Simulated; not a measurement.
# HfTeS (P3m1): reference runs, part 2 of 2

Earlier steps stand in the parts before.

### Step 4. Single point, PBEsol (atoms moved at random, drawn with an rms of 0.05 Å)

Input file input.yaml:

```yaml
crystal:
  lattice:
    - [3.8153823525, 0.0, 0.0]
    - [-1.9076911762, 3.3042180424, 0.0]
    - [0.0, 0.0, 6.6061161862]
  atoms:
    - { symbol: Hf, position: [0.331261, 0.663736, 0.027464] }
    - { symbol: Te, position: [0.010875, 0.022826, 0.751313] }
    - { symbol: S, position: [0.674822, 0.324564, 0.224225] }
kpoints:
  mp_grid: { grid: [8, 8, 4] }
scf:
  occupations: { method: fermi_dirac, width: 0.05 }
hamiltonian:
  xc: pbesol
  pseudopotentials: { kind: all_electron, lapw: { basis_error: 0.001 } }
output:
  forces: true
  stress: true
  eigenvalues: true
  populations: true
```

Potentials or basis: all-electron LAPW, scalar-relativistic.

Started as:

```sh
$ dft run input.yaml --threads 2 --pin off --max-ram 8192MiB --backend cpu --events-out ev --progress --plain --runs-dir out
```

Standard output:

```text
Warning: RAYON_NUM_THREADS=2 ignored (pool sized by the plan → 2); use --threads N
Hf: projections on atomic orbitals take those of the free atom 1s2 2s2 2p6 3s2 3p6 3d10 4s2 4p6 4d10 4f14 5s2 5p6 5d2 6s2, of charge +0.00 (hamiltonian.pseudopotentials.projection_atoms)
Te: projections on atomic orbitals take those of the free atom 1s2 2s2 2p6 3s2 3p6 3d10 4s2 4p6 4d10 5s2 5p4, of charge +0.00 (hamiltonian.pseudopotentials.projection_atoms)
S: projections on atomic orbitals take those of the free atom 1s2 2s2 2p6 3s2 3p4, of charge +0.00 (hamiltonian.pseudopotentials.projection_atoms)
LAPW: plane waves up to 8.383 Å⁻¹, error target 1.0e-3 eV per atom; small_component_spin mean_spin; S in spheres of 1.096 Å, 14 of its electrons in bands, Dirac shells []; Te in spheres of 1.362 Å, 24 of its electrons in bands, Dirac shells []; Hf in spheres of 1.433 Å, 42 of its electrons in bands, Dirac shells [] (how accurate: hamiltonian.pseudopotentials.lapw.basis_error, Limitations)
Engine: dft, aarch64-unknown-linux-gnu
Pseudopotentials: kind: all_electron
Pseudopotential: Hf, LAPW, valence charge 42, lapw/all_electron/scalar/gaussian/Hf, Koelling and Harmon's equation, gaussian nucleus
Pseudopotential: Te, LAPW, valence charge 24, lapw/all_electron/scalar/gaussian/Te, Koelling and Harmon's equation, gaussian nucleus
Pseudopotential: S, LAPW, valence charge 14, lapw/all_electron/scalar/gaussian/S, Koelling and Harmon's equation, gaussian nucleus
Functional definition: PBEsol
  exchange = pbesol_x
  correlation = pbesol_c
Crystal: 3 atoms, lattice volume = 83.282 Å³
Basis set: ecut = 267.73122416174385 eV, 845 PW (Γ), exchange–correlation at level 2
Bands: 48, of which v1, the nominal top of the filled ones, is band 40 counted from 1 (39 counted from 0)
Symmetry: 1 space group operations
Space group: P1 (ITA 1), of the structure as read, at distance tolerance 4.4e-5 Å
k-points: 132 of 256 (time reversal used)
Non-local potential: Hf, projectors of the file, none
Non-local potential: Te, projectors of the file, none
Non-local potential: S, projectors of the file, none
Initial density: superposition of atomic densities (chi_scale 0.1, normalization cell, long waves kept (reshape's long-wave potential 0.15 eV rms))
Initial wavefunctions: plane waves of lowest kinetic energy (no species holds an atomic orbital)
Functional: x = pbesol(κ = 0.804, μ = 0.12345679012345678), c = pbesol(β = 0.046)
iter 1 solved again at ethr=1.92e-3 eV; its pass at ethr=1.00e-1 eV (dr2=1.53e0 eV) is discarded
SCF iter   1: F=—  HF=-605782.449937 eV  |F-HF|=—  |Δ(HF+E_count)|=         —  Δρ=3.44e-2  dr2=1.53e0  ethr=1.92e-3  ⟨swp⟩=2.0  Hψ=39908  notcnv=0
preconditioner: auto → Resta (q_TF=auto, 2.710 Å⁻¹)  ε∞=4.1  [insulator: Δε(μ)=0.292 eV  Ē_g=12.606 eV  σ=0.050 eV  W_gap=0.89  n_scr=34 (ndim 8)  ℏωp=22.3 eV  f_vac=0.195  D(μ)=0.05/eV (n_scr^D=0)  ε∞_Penn≈4.1]
SCF iter   2: F=—  HF=-605781.965766 eV  |F-HF|=—  |Δ(HF+E_count)|=   4.84e-1  Δρ=1.45e-2  dr2=3.21e-1  ethr=1.92e-3  ⟨swp⟩=2.7  Hψ=18851  notcnv=0
preconditioner: auto → LDOS  [metal: Δε(μ)=0.019 eV  Ē_g=13.142 eV  σ=0.050 eV  W_gap=0.09  n_scr=34 (ndim 8)  ℏωp=22.3 eV  f_vac=0.203  D(μ)=0.65/eV (n_scr^D=2)  β→1.0]
SCF iter   3: F=—  HF=-605781.969400 eV  |F-HF|=—  |Δ(HF+E_count)|=   3.63e-3  Δρ=7.49e-3  dr2=2.20e-1  ethr=4.01e-4  ⟨swp⟩=3.0  Hψ=20608  notcnv=0
iter 4 solved again at ethr=1.40e-5 eV; its pass at ethr=2.75e-4 eV (dr2=1.12e-2 eV) is discarded
SCF iter   4: F=—  HF=-605781.893126 eV  |F-HF|=—  |Δ(HF+E_count)|=   7.63e-2  Δρ=2.40e-3  dr2=1.12e-2  ethr=1.40e-5  ⟨swp⟩=2.0  Hψ=31465  notcnv=0
SCF iter   5: F=—  HF=-605781.890364 eV  |F-HF|=—  |Δ(HF+E_count)|=         —  Δρ=5.59e-4  dr2=3.31e-4  ethr=1.40e-5  ⟨swp⟩=2.0  Hψ=18124  notcnv=0
the basis was enlarged: its passes take 457.5 KiB over the memory plan, 2 of 2 planned eigensolver slots
SCF iter   6: F=—  HF=-605781.890384 eV  |F-HF|=—  |Δ(HF+E_count)|=   2.06e-5  Δρ=1.36e-4  dr2=1.04e-5  ethr=4.14e-7  ⟨swp⟩=3.0  Hψ=18798  notcnv=0
SCF iter   7: F=—  HF=-605781.890395 eV  |F-HF|=—  |Δ(HF+E_count)|=   1.05e-5  Δρ=3.49e-5  dr2=1.20e-6  ethr=1.30e-8  ⟨swp⟩=3.0  Hψ=18835  notcnv=0
SCF iter   8: F=—  HF=-605781.890395 eV  |F-HF|=—  |Δ(HF+E_count)|=   1.02e-7  Δρ=1.67e-5  dr2=2.25e-7  ethr=1.50e-9  ⟨swp⟩=3.0  Hψ=18534  notcnv=0
SCF iter   9: F=-605781.890395 eV  HF=-605781.890395 eV  |F-HF|=5.08e-8  |Δ(HF+E_count)|=   1.98e-7  Δρ=6.46e-6  dr2=2.84e-8  ethr=2.81e-10  ⟨swp⟩=3.0  Hψ=18724  notcnv=0
SCF 1 converged in 9 iterations: F = -605781.890395 eV  dr2 = 2.84e-8
SCF converged after 9 iterations
Free energy (F): -605781.890395 eV
Harris-Foulkes:  -605781.890395 eV  (|F-HF|=5.08e-8)
Internal energy: -605781.884606 eV  (E = F + TS)
E sigma→0 (E₀):  -605781.887501 eV
Entropy (-TS):   -0.005789 eV (-1.930 meV/atom)
Fermi energy:    11.036980 eV
--- Per-component energies (eV) ---
  E_band       = -6617.080363
  E_kinetic    = 662351.012680
  E_xc         = -13682.994285
  E_electrostatic = -1254449.903001  (all electrons and nuclei)
  E_smearing   = -0.005789  (= −TS)
  E_closure    = 0.000000  (closes the sum)
  E_atoms      = -605762.634355  (free atoms, spherical and without spin; not in F)
  Σ components = -605781.890395   (vs F -605781.890395, Δ=0.00e0)
  Basis errors (estimates in eV, not in F): energy 3.9e-4 per atom: plane waves 3.5e-4 (2.0e-4 summed), levels above the bands 4.7e-67, relativity 2.9e-8, radial functions 3.5e-5, core shells 2.6e-8; eigenvalues (radial functions only) 1.4e-6; not estimated: angular momenta, meshes, grids; target (lapw.basis_error) 1.0e-3; muffin-tin radii S 1.096 Å, Te 1.362 Å, Hf 1.433 Å
--- Forces (eV/Å), atoms counted from 1 ---
  atom   1  Hf     0.12603970     0.09618717     0.63310310
  atom   2  Te     0.09078596    -0.33901248    -0.44940755
  atom   3  S     -0.21683637     0.24282671    -0.18379859
  max |Σ_I F_I| component: 1.03e-4 eV/Å
--- Stress (GPa, compression-positive) ---
       -2.828978       0.342116      -0.846762
        0.342116      -1.490877       1.765246
       -0.846762       1.765246       0.571150
  P = ⅓ Tr σ = -1.2496 GPa (-12.496 kbar)
--- Band table (eV; the first three rows and the last of 132) ---
  k-point 0: bands = ["-363.1719", "-363.1657", "-363.1611", "-194.3593", "-191.2668", "-191.2640", "-191.2598", "-191.2428", "-191.2334", "-147.7224", "-139.4160", "-139.4089", "-139.4075", "-97.8445", "-97.8359", "-97.8057", "-51.9748", "-25.3107", "-25.3052", "-25.2829", "-25.2783", "-25.2656", "-20.6273", "-20.5845", "-20.5760", "-2.6725", "-1.9665", "-1.9449", "-1.9445", "-1.9419", "-1.9394", "-1.9337", "-1.9165", "-0.4107", "5.6250", "7.3232", "7.3939", "9.9644", "11.0347", "11.1287", "11.7643", "11.8689", "12.3711", "14.2417", "15.2103", "15.4178", "16.2634", "18.7200"]
  k-point 1: bands = ["-363.1719", "-363.1657", "-363.1611", "-194.3593", "-191.2668", "-191.2640", "-191.2598", "-191.2428", "-191.2334", "-147.7224", "-139.4160", "-139.4089", "-139.4075", "-97.8445", "-97.8359", "-97.8057", "-51.9748", "-25.3107", "-25.3052", "-25.2829", "-25.2783", "-25.2656", "-20.6273", "-20.5845", "-20.5760", "-2.6446", "-1.9664", "-1.9449", "-1.9444", "-1.9418", "-1.9394", "-1.9335", "-1.9095", "-0.4988", "5.9726", "7.3282", "7.4018", "9.2092", "11.0004", "11.0815", "11.7554", "11.8582", "12.5684", "14.7113", "15.3650", "15.5496", "16.6490", "18.7708"]
  k-point 2: bands = ["-363.1719", "-363.1657", "-363.1611", "-194.3593", "-191.2668", "-191.2640", "-191.2598", "-191.2428", "-191.2334", "-147.7224", "-139.4160", "-139.4089", "-139.4075", "-97.8445", "-97.8359", "-97.8057", "-51.9748", "-25.3107", "-25.3052", "-25.2828", "-25.2783", "-25.2656", "-20.6273", "-20.5845", "-20.5760", "-2.6156", "-1.9664", "-1.9448", "-1.9443", "-1.9418", "-1.9394", "-1.9334", "-1.9008", "-0.5873", "6.4615", "7.3319", "7.4099", "8.4358", "10.9654", "11.0369", "11.7458", "11.8481", "12.6592", "15.1360", "15.5356", "15.6935", "17.4915", "18.2589"]
  k-point 131: bands = ["-363.1719", "-363.1657", "-363.1611", "-194.3593", "-191.2668", "-191.2640", "-191.2598", "-191.2428", "-191.2334", "-147.7224", "-139.4160", "-139.4089", "-139.4075", "-97.8445", "-97.8360", "-97.8057", "-51.9718", "-25.3113", "-25.2975", "-25.2843", "-25.2801", "-25.2620", "-20.6992", "-20.6037", "-20.5986", "-2.1254", "-1.9595", "-1.9558", "-1.9502", "-1.9412", "-1.9367", "-1.9312", "-1.6859", "0.4038", "5.3152", "6.6181", "7.4234", "7.8676", "9.2861", "9.7221", "11.1285", "13.4627", "13.5231", "14.6247", "15.2797", "15.7177", "16.2367", "17.7354"]
--- Löwdin populations: 3 sites ---
  site symbol       q [e]
     0     Hf     71.4187
     1     Te     52.1001
     2      S     16.3318
  spilling = 0.001067 (of n_electrons = 140.000000)
```

It took 1.9 min on 2 threads of Arm Neoverse V1, shared host; peak memory 0.97 GiB.

What came out:

```
Free energy            : -605781.8904 eV
Pressure               : -1.2 GPa
Largest force          : 0.653 eV/Å
Band gap on the k mesh : none (metal or under the smearing width)
Loewdin charges        : Hf +0.58; Te -0.10; S -0.33 e
```

Forces on the atoms (eV/Å):
```
Hf   0.126  0.096  0.633
Te   0.091 -0.339 -0.449
S   -0.217  0.243 -0.184
```

Levels at points of the mesh, in eV from the Fermi level:
```tsv
k point	band 38	band 39	band 40	band 41	band 42	band 43
(0.00, 0.00, 0.00)	-1.07	0.00	0.09	0.73	0.83	1.33
(0.00, 0.00, -0.50)	-2.60	-0.07	0.00	0.71	0.81	1.62
(0.00, -0.50, 0.00)	-3.37	-2.49	-1.40	0.14	2.34	2.45
(0.00, -0.50, -0.50)	-3.18	-1.93	-1.30	0.00	2.34	2.45
(-0.50, 0.00, 0.00)	-3.35	-2.46	-1.45	0.13	2.35	2.46
(-0.50, 0.00, -0.50)	-3.14	-1.82	-1.34	-0.02	2.34	2.46
(-0.50, -0.50, 0.00)	-3.46	-2.39	-1.42	0.20	2.45	2.48
(-0.50, -0.50, -0.50)	-3.17	-1.75	-1.31	0.09	2.43	2.49
```

### Step 5. Summary

| task | cell | cutoff (eV) | gap on the mesh (eV) | pressure (GPa) | largest force (eV/Å) |
| --- | --- | --- | --- | --- | --- |
| single point | as given | 254 | none | -1.9 | 0.13 |
| equation of state | as given | - | - | - | - |
| single point | atoms moved at random, drawn with an rms of 0.05 Å | 268 | none | -1.2 | 0.65 |

Alike in all rows: level PBEsol; potentials or basis all-electron LAPW, scalar-relativistic; no spin polarisation; k mesh 8 × 8 × 4; smearing fermi-dirac 0.05 eV; basis error allowed 0.001 eV/atom.

Caveats: this functional lacks dispersion, which binds the layers, so the pressure and a relaxed spacing across them are unreliable (some runs).

Compare energies only between runs with the same functional and basis.
